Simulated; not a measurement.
A plane-wave DFT run (scalar-relativistic PAW potentials unless the input names others): input and command.

```yaml
crystal:
  lattice:
    - [5.4505, 0.0, 0.0]
    - [0.0, 2.72525, -2.72525]
    - [0.0, 8.3525266953, 8.3525266953]
  atoms:
    - { symbol: Ga, position: [0.0, 0.0, 0.8972496001] }
    - { symbol: Ga, position: [0.5, 0.5, 0.0815533146] }
    - { symbol: Ga, position: [0.0, 0.0, 0.2446925717] }
    - { symbol: Ga, position: [0.5, 0.5, 0.4078318288] }
    - { symbol: Ga, position: [0.0, 0.0, 0.5709710859] }
    - { symbol: Ga, position: [0.5, 0.5, 0.734110343] }
    - { symbol: P, position: [0.75, 0.0, 0.4078318288] }
    - { symbol: P, position: [0.25, 0.5, 0.5709710859] }
    - { symbol: P, position: [0.75, 0.0, 0.734110343] }
    - { symbol: P, position: [0.25, 0.5, 0.8972496001] }
    - { symbol: P, position: [0.75, 0.0, 0.0815533146] }
    - { symbol: P, position: [0.25, 0.5, 0.2446925717] }
basis:
  ecutwfc: 420
kpoints:
  mp_grid: { grid: [5, 7, 3] }
hamiltonian:
  xc: pbe
scf:
  occupations: { method: gaussian, width: 0.05 }
  max_iter: 2
output:
  forces: true
  eigenvalues: true
  stress: true
```

```bash
dft run input.yaml --threads 2 --pin off --max-ram 5120MiB --backend cpu --events-out ev --progress --plain --runs-dir out
```

Abridged log:
```
Basis set: ecut = 420 eV, 4877 PW (Γ), exchange–correlation on 80×54×160 points (8 copies of the dense FFT grid, shifted against one another)
Bands: 66, of which v1, the nominal top of the filled ones, is band 54 counted from 1 (53 counted from 0)
Symmetry: 4 space group operations
k-points: 24 of 105 (time reversal used)
SCF iter   1: F=—  HF=-27237.109473 eV  |F-HF|=—  |Δ(HF+E_count)|=         —  Δρ=1.36e-3  dr2=7.30e-3  ethr=1.77e-3  ⟨swp⟩=7.7  Hψ=16287  notcnv=0
SCF iter   2: F=—  HF=-27237.108850 eV  |F-HF|=—  |Δ(HF+E_count)|=   6.23e-4  Δρ=7.19e-4  dr2=1.98e-3  ethr=6.76e-6  ⟨swp⟩=4.8  Hψ=8171  notcnv=0
```

Question: What is wrong with this input?

Answer: The fault is too few SCF iterations (scf.max_iter: not typed → 2, the first being the value of the sound run). Setting it back cures it. The log, from which this was withheld above, says: «Error: did not converge after 2 iterations: dr2 = 1.98e-3 (threshold 1.00e-7), under the density mixer `msr1`, which `scf.mixing.algorithm: auto` chose by the deck's other keys (type `scf.mixing.algorithm: msr1` to keep it); raise `scf.max_iter`, which need not help a stalled SCF, or adjust the mixing (`scf.mixing`) or, under a smearing, its width (`scf.occupations.width` …» The run stopped without converging. A reference run from the same start on usual settings converged with pressure 1.13 GPa, largest force 1.054 eV/Å, gap on the mesh 1.52 eV.

The run took 3.9 s on 2 threads of AMD EPYC 9R45 96-Core Processor (Zen 5), with other jobs on the host, peak memory 0.66 GiB.